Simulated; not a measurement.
The system is EuZn2Sb2.

```
CELL_PARAMETERS angstrom
4.51087 0.00000 0.00000
-2.25543 3.90652 0.00000
0.00000 0.00000 7.52255
ATOMIC_POSITIONS crystal
Eu 0.00000 0.00000 0.00000
Sb 0.33333 0.66667 0.26743
Sb 0.66667 0.33333 0.73257
Zn 0.33333 0.66667 0.63850
Zn 0.66667 0.33333 0.36150
```

The cell is a database's computed one.

| Item | Value |
| --- | --- |
| Program | unnamed code |
| Task | relaxation of cell and atoms |
| Functional | BLYP |
| Potentials or basis | built-in PAW |
| Cutoff | 420 eV (not typed: the program's choice for these potentials) |
| k mesh | 7 × 7 × 4 |
| Occupations | fermi-dirac, width 0.05 eV |
| Spin | collinear spin, ferromagnetic start |
| Starting moments | [7.0, 0.0, 0.0, 0.0, 0.0] μB |

At the start: volume 26.51 Å³/atom.

Question: Where does the relaxation end?

Answer: It ends after 7 steps and the volume is 28.87 Å³/atom (+8.9 %); space group P-3m1 (No. 164, to 0.05 Å); moment 6.95 μB per cell.

The path:
```
step  energy change (eV)  largest force (eV/Å)  volume (Å³)
   1              0.0000                0.2775       132.56
   2             -0.1185                0.1802       147.72
   3             -0.1418                0.0487       145.10
   4             -0.1436                0.0146       144.12
   5             -0.1438                0.0061       144.34
   6             -0.1438                0.0058       144.36
   7             -0.1477                0.0062       144.36
```

Final structure:
```
CELL_PARAMETERS angstrom
4.65668 0.00000 0.00000
-2.32834 4.03280 0.00000
0.00000 0.00000 7.68732
ATOMIC_POSITIONS crystal
Eu 0.00000 0.00000 0.00000
Sb 0.33333 0.66667 0.26471
Sb 0.66667 0.33333 0.73529
Zn 0.33333 0.66667 0.63984
Zn 0.66667 0.33333 0.36016
```

Caveat: the plane-wave basis is chosen anew once the cell has moved, so the energies of steps on either side of that aren't comparable; a cell with one magnetic atom can't hold antiferromagnetic order, which such compounds often take; without U or exact exchange the f levels are misplaced, which can close gaps and shift moments and volumes; the PAW data sets come from PBE, with cores solved anew for the run's functional, which leaves a small shift of forces and pressure.

Timing: the BLYP cell relaxation behind this (5 atoms in its input) took 51 s (wall time) on 2 threads of Intel Xeon 6975P-C (Granite Rapids), with a peak memory of 0.71 GiB. Command: `dft run input.yaml --threads 2 --pin off --max-ram 5632MiB --backend cpu --events-out ev --progress --plain --runs-dir out`. The host was shared with other jobs. The program was a development build.
